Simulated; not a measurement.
# NMR crystallography of Ba3MgNb2O9: given against relaxed positions

Start: a computed structure from the Materials Project (it need not be an observed phase), atoms as given.

```cif
data_Ba3MgNb2O9
_symmetry_space_group_name_H-M 'P-3m1'
_symmetry_Int_Tables_number 164
_cell_length_a 5.8624
_cell_length_b 5.8624
_cell_length_c 7.1945
_cell_angle_alpha 90.000
_cell_angle_beta 90.000
_cell_angle_gamma 120.000
loop_
_atom_site_label
_atom_site_type_symbol
_atom_site_symmetry_multiplicity
_atom_site_Wyckoff_symbol
_atom_site_fract_x
_atom_site_fract_y
_atom_site_fract_z
Ba1 Ba 1 a 0.0000 0.0000 0.0000
Ba2 Ba 2 d 0.3333 0.6667 0.6680
Mg Mg 1 b 0.0000 0.0000 0.5000
Nb Nb 2 d 0.3333 0.6667 0.1793
O7 O 6 i 0.8287 0.1713 0.6738
O13 O 3 e 0.5000 0.0000 0.0000
```

One atom of each set is listed.

The numbers come from a DFT calculation (PBE, plane waves and PAW, scalar-relativistic, 420 eV cutoff, Γ-centred 5×5×4 k-points, Fermi–Dirac smearing 0.02 eV).

The largest force at the start is 0.52 eV/Å. Relaxing the ions at fixed cell moves them by 0.019 Å at most (atom 11, O) and 0.013 Å rms. End positions:

Ba1 (0.0000, 0.0000, 0.0000)
Ba2 (0.3333, 0.6667, 0.6693)
Mg (0.0000, 0.0000, 0.5000)
Nb (0.3333, 0.6667, 0.1789)
O7 (0.8274, 0.1726, 0.6756)
O13 (0.5000, 0.0000, 0.0000)

```csv
site,moved (Å),first shell before,first shell after,V_zz before (10²¹ V/m²),η before
Ba1,0.000,12 O at 2.92–2.93 Å,12 O at 2.92–2.93 Å,0.055,0.00
Ba2,0.009,12 O at 2.93–2.96 Å,12 O at 2.92–2.97 Å,0.16,0.00
Mg,0.000,6 O at 2.14 Å,6 O at 2.16 Å,-0.093,0.00
Nb,0.003,6 O at 1.96–2.13 Å,6 O at 1.94–2.13 Å,0.92,0.00
O7,0.019,"1 Nb at 1.96 Å, 1 Mg at 2.14 Å, angle 177°","1 Nb at 1.94 Å, 1 Mg at 2.16 Å, angle 177°",0.51,0.48
O13,0.000,"2 Nb at 2.13 Å, angle 180°","2 Nb at 2.13 Å, angle 180°",2.08,0.05
```

Problem. What are V_zz and η after the relaxation?

Solution. 

```csv
site,V_zz after,η after,change of V_zz
Ba1,0.53,0.00,+0.47
Ba2,-0.050,0.00,-0.21
Mg,-0.11,0.00,-0.01
Nb,1.02,0.00,+0.10
O7,0.51,0.58,0.00
O13,1.96,0.07,-0.12
```

The largest change of V_zz is on Ba1, from 0.055 to 0.53. In per cent, |V_zz| changes by +11 on Nb, -6 to 0 on O (all sites that start above 0.5). V_zz changes sign on Ba2 (same axis).

Without spin–orbit coupling (the program notes it for Ba and Nb) the gradients can shift by some per cent, and by up to a factor of two, as the program warns.

Run times: of two timed runs behind this (inputs of 15 atoms), the shorter took 23 s of wall time and the longer 86 s, on one thread of Arm Neoverse V2. Launch command: `dft run input.yaml --threads 1 --pin off --max-ram 2560MiB --backend cpu --events-out ev --progress --plain --runs-dir out`. The hosts were shared with other jobs. The program was a development build.
